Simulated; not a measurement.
NaFeAs, 6 atoms in the cell. Symmetry: P4/nmm, No. 129, tetragonal system. The conventional cell has a = 3.877 Å, b = 3.877 Å, c = 7.322 Å, α = 90.00°, β = 90.00°, γ = 90.00°. As (site symmetry 4mm) has 4 Fe at 2.49 Å as nearest neighbours. Fe (site symmetry -4m2) has 4 As at 2.49 Å and 4 Fe at 2.74 Å as nearest neighbours. Around Na (site symmetry 4mm) lie 5 As at 2.94 to 3.14 Å and 4 Fe at 3.26 Å. The cell is a database's computed one.

- Program: an electronic-structure code
- Task: single point
- Functional: PBE
- Potentials or basis: built-in PAW
- Cutoff: 420 eV (not typed: the program's choice for these potentials)
- k mesh: 7 × 7 × 4
- Occupations: gaussian, width 0.011 eV
- Spin: collinear spin, ferromagnetic start
- Starting moments: [0.0, 0.0, 3.0, 3.0, 0.0, 0.0] μB

Potentials or basis: built-in PAW.

Launch:

```sh
$ dft run input.yaml --threads 2 --pin off --max-ram 5632MiB --backend cpu --events-out ev --progress --plain --runs-dir out
```

Hardware: 2 threads of Arm Neoverse V1, with other jobs on the host.

Question: How long does it take, and how much memory?

Answer: Wall time 17 s on 2 threads of Arm Neoverse V1, with other jobs on the host, peak memory 0.57 GiB. Counts: scf iterations 15, plane waves 2153, k points 30, bands 52.
